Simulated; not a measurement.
**ScAl: what symmetry allows forces and stress to be**

```xyz
2
Lattice="3.6724 0.0486 -0.0486 0.0486 3.4702 0.0640 -0.0486 0.0640 3.4702" Properties=species:S:1:pos:R:3 pbc="T T T"
Sc    1.8362    1.8136    1.7650
Al    0.0000   -0.0222   -0.0222
```

Computed with DFT PBEsol, scalar-relativistic, plane waves, PAW.

Settings: cutoff 420 eV, Γ-centred mesh 10×10×10 on the computed 2-atom cell, Gaussian smearing of 0.10 eV; no spin polarisation.

This distorted cell has space group C2, with 2 operations.

**Question.** Without a calculation: in which directions can each atom feel a force?

**Answer.** A force must be left unchanged by every operation that keeps its atom in place, so it lies in the space that those operations leave fixed. Atoms that the group maps onto each other feel forces of one size.
```tsv
atom	site symmetry	operations at the site	equivalent to atom	allowed force (Cartesian)
Sc1	2	2	1	along (0.00, 0.71, 0.71)
Al2	2	2	2	along (0.00, 0.71, 0.71)
```

That leaves 2 independent force components of 6, tied by 1 condition that the forces sum to zero, so 1 remains. A relaxation in this cell that keeps the symmetry moves the atoms in these directions alone.

**Question.** And the stress tensor?

**Answer.** It must be invariant under the point group, which leaves 4 independent components: yy = zz. Further linear relations between components hold in this frame.

**Question.** Do the computed values obey this?

**Answer.** Yes. Forces (eV/Å):
```
Sc1  0.000 -0.111 -0.111
Al2  0.000  0.111  0.111
```

Stress (GPa, compression positive, xx yy zz yz xz xy): -9.76 -9.21 -9.21 -2.20 1.63 -1.63. The program imposes the same operations on density, forces and stress, so this confirms the analysis and is no independent test of the calculation.

Timing: the PBEsol single point behind this (2 atoms in its input) took 14 s (wall time) on one thread (processor not recorded). Command: `dft run input.yaml --threads 1 --pin off --max-ram 1331MiB --backend cpu --events-out ev --progress --plain --runs-dir out`. The program was a development build.
